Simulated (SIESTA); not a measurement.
# BaMn2As2 under changes of volume

One of the cells (24.325 Å³/atom); the others are scaled copies at fixed shape and fractional positions:

```
CELL_PARAMETERS angstrom
-2.13184 2.13184 6.69049
2.13184 -2.13184 6.69049
2.13184 2.13184 -6.69049
ATOMIC_POSITIONS crystal
Ba 0.00000 0.00000 0.00000
As 0.36192 0.36192 0.00000
As 0.63808 0.63808 0.00000
Mn 0.25000 0.75000 0.50000
Mn 0.75000 0.25000 0.50000
```

The cell is a database's computed one.

```yaml
Program: SIESTA 5.4.2
Functional: LDA
Potentials_or_basis: PseudoDojo 0.4 standard (LDA files)
Basis: DZP (energy shift 0.003 Ry; two zetas on semicore shells; d shell added on Ba)
Grid_cutoff: 800 Ry
Energy_shift: 0.003 Ry
k_mesh: 7 × 7 × 7
Occupations: fermi-dirac, width 0.05 eV
Spin: collinear spin, ferromagnetic start
Starting_moments: "[0.0, 0.0, 0.0, 4.0, 4.0] μB"
```

```tsv
volume (Å³/atom)	energy over the lowest point (meV/atom)	pressure (GPa)	moment (μB per cell)	largest force (eV/Å)
22.866	0.00	-8.3	6.69	1.025
23.352	25.07	-8.5	7.10	0.971
23.839	51.11	-8.8	7.39	0.942
24.325	?	?	?	?
24.812	106.64	-9.5	7.84	0.917
25.298	135.94	-9.9	8.02	0.923
```

Task: What does the run at 24.325 Å³/atom give?

Result: Energy over the lowest point 78.35 meV/atom; pressure -9.2 GPa; moment 7.63 μB per cell; largest force 0.925 eV/Å.

Worked out: A Birch-Murnaghan fit of order 3 (a polynomial in V^(-2/3)) to the other rows has no minimum within the range. It gives 78.31 meV/atom at 24.325 Å³/atom, against the run's 78.35, and -dE/dV = -9.1 GPa, against -9.2. A parabola through the other rows of the moment, of slope 0.479 μB per Å³/atom there, gives 7.65 μB, against the run's 7.63.

Energies are extrapolated to zero smearing.

Caveats: this set's barium file shifts pressures by up to 1 GPa against other sets; short orbitals over semicore shells can move pressures by several GPa; the basis of atomic orbitals isn't converged, which shifts pressures, moduli and gaps; only a ferromagnetic start was run, and an antiferromagnetic order may lie lower in energy; forces of over 1 eV/Å show positions far from the minimum, so gaps and moduli don't describe the material at rest (some runs).

Cost: 6 timed runs behind this (LDA single point; inputs of 5 atoms) took 4.8 to 8.5 min of wall time each (median 5.9 min), on one thread of Intel Xeon 6975P-C (Granite Rapids). Launch command of the longest: `siesta < BaMn2As2.fdf > BaMn2As2.out 2>&1`. The hosts were shared with other jobs, which can slow a run.
